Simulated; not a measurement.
**HfBe13, one structure, two calculations**

Cell: a Materials Project structure (computed, not necessarily an observed phase), atoms as given.

Space group Fm-3c (No. 226); a = 9.9611 Å.

```
site  Wyckoff  site symmetry       x       y       z
  Hf       8a            432  0.2500  0.7500  0.7500
 Be3      96i            m..  0.1162  0.6777  0.5000
 Be5       8b           m-3.  0.0000  0.5000  0.5000
```

One atom of each set is listed; the run and its k-mesh use a cell of 28 atoms with edges of 7.04, 7.04, 7.04 Å.

First run. The numbers come from a DFT calculation (PBE, plane waves and PAW, scalar-relativistic, 420 eV cutoff, Γ-centred 6×6×6 k-points, Fermi–Dirac smearing 0.05 eV).

| site | V_zz (10²¹ V/m²) | η |
| --- | --- | --- |
| Be3 | -0.12 | 0.83 |

Second run. The same atoms and settings, except that spin–orbit coupling is included (fully relativistic PAW files).

(1) What does the second run give?

Results:

(1) 

| site | V_zz | η | change of V_zz |
| --- | --- | --- | --- |
| Be3 | -0.12 | 0.82 | 0.00 |

No V_zz moves by more than 0.01. Sites without a gradient aren't listed.

With no gap above 0.1 eV, as in a metal, the gradients converge slowly in k; expect changes of a tenth or more on a denser mesh.

Of two timed runs behind this (inputs of 28 atoms), the shorter needed 35 s of wall time and the longer 6.6 min, on one thread of Arm Neoverse V1. Launch command: `dft run input.yaml --threads 1 --pin off --max-ram 2560MiB --backend cpu --events-out ev --progress --plain --runs-dir out`. The hosts were shared, so the times are rough. The program was a development build.
